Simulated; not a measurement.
ScB$_{2}$: how the free axis answers a strain

ScB$_{2}$, P6/mmm, a = 3.143 Å, c = 3.522 Å. The structure is a COD entry; whether it is the stable form wasn't checked. The program: PBE, PAW, 420 eV, Γ-centred 15×15×12 mesh on 3 atoms, Gaussian smearing 0.10 eV; no spin polarisation. Series: biaxial strain in the a-b plane, c and atoms relaxed; x is the strain in per cent. y is the change of c in per cent of 3.522 Å.

```
x (%) y (%)
 -4.5      ?
 -3.0   1.26
 -1.5   0.59
  0.0   0.00
  1.5  -0.51
  3.0  -0.98
  4.5  -1.45
```

Fit y = c1 x + c2 x² to the other rows, say what c1 measures, and predict the missing y.

Least squares on the rows shown. y = −0.3764 x + 0.01311 x². With no stress along c, c1 = −2C13/C33 = -0.376. With a term in x³ added, the coefficient of x becomes -0.3606, 4 % less, which shows how far this figure hangs on the form. At x = -4.5 the fit asked for gives 1.96 %. The run gave 1.94 %, so the fit is 0.02 % too high, within the rms miss on the fitted rows (0.02 %).

Wall time of the runs with 3 atoms in the input, where recorded: PBE single point, 4.2 s; PBE cell relaxation (6 runs), 32 to 40 s each. They ran on one thread (processor not recorded). Each time covers all that its run computed. The program was a development build.
